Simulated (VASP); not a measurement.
**YMg under changes of volume**

One of the cells (27.742 Å³/atom); the others are scaled copies at fixed shape and fractional positions:

```
Y Mg
1.0
     3.81409    0.00000    0.00000
     0.00000    3.81409    0.00000
     0.00000    0.00000    3.81409
Y Mg
1 1
Direct
  0.50000 0.50000 0.50000
  0.00000 0.00000 0.00000
```

- Program: VASP 6.6.1
- Functional: PBE
- Potentials or basis: VASP PAW PBE potentials, release 64 (Y_sv, Mg)
- Cutoff: 520 eV
- k mesh: 7 × 7 × 7
- Occupations: fermi-dirac, width 0.05 eV
- Spin: no spin polarisation

| volume (Å³/atom) | energy over the lowest point (meV/atom) | pressure (GPa) |
| --- | --- | --- |
| 25.567 | ? | ? |
| 26.110 | 9.56 | 2.4 |
| 26.654 | 3.21 | 1.4 |
| 27.742 | 0.00 | -0.4 |
| 28.286 | 2.65 | -1.2 |
| 28.830 | 7.84 | -1.9 |

Task: What does the run at 25.567 Å³/atom give?

Result: Energy over the lowest point 19.46 meV/atom; pressure 3.4 GPa.

Worked out: A Birch-Murnaghan fit of order 3 (a polynomial in V^(-2/3)) to the other rows has its minimum at 27.49 Å³/atom with B0 = V·E''(V) = 43 GPa and B' = 3.1. It gives 19.42 meV/atom at 25.567 Å³/atom, against the run's 19.46, and -dE/dV = 3.5 GPa, against 3.4.

Energies are extrapolated to zero smearing.

Time and hardware: 6 timed runs behind this (PBE equation of state; inputs of 2 atoms) took 23 to 40 s of wall time each (median 29 s), on one MPI rank of AMD EPYC 7R43 (Zen 3). Launch command: `mpirun -np 1 vasp_std > vasp.out`. The hosts were shared, so the times are rough.
